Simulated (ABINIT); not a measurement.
The system is TePt.

```
Pt Te
1.0
     1.98157    1.14406    6.66103
    -1.98157    1.14406    6.66103
     0.00000   -2.28812    6.66103
Pt Te
2 2
Direct
  0.12967 0.12967 0.12967
  0.87033 0.87033 0.87033
  0.40200 0.40200 0.40200
  0.59800 0.59800 0.59800
```

Base run:

```yaml
Program: ABINIT 10.8.3 (patched build)
Functional: PBEsol
Potentials_or_basis: JTH PAW PBE v2.0
Cutoff: 517 eV
k_mesh: 8 × 8 × 8
Occupations: fermi-dirac, width 0.05 eV
Spin: no spin polarisation
```

Its results: band gap on the k mesh none (metal or under the smearing width); pressure 1.4 GPa; largest force 0.426 eV/Å.

Task: The run is repeated on the same cell with these changes: functional from PBEsol to BLYP. What comes out?

Result: Band gap on the k mesh none (metal or under the smearing width); pressure 14.2 GPa; largest force 1.065 eV/Å.

BLYP binds less tightly than PBEsol, so the same cell stands under more pressure.

Caveats: the PAW data sets were made with another functional, which shifts forces and pressure a little; spin-orbit coupling is left out, which moves the levels of the heavy elements.

Wall time of the runs with 4 atoms in the input: BLYP band structure, 3.6 min; PBEsol band structure, 3.8 min. They ran on one thread of AMD EPYC 9R45 (Zen 5). Launch command: `abinit run.abi > log 2>&1`. The times give a sense of scale, and aren't a controlled comparison. The hosts were shared with other jobs, which can slow a run.
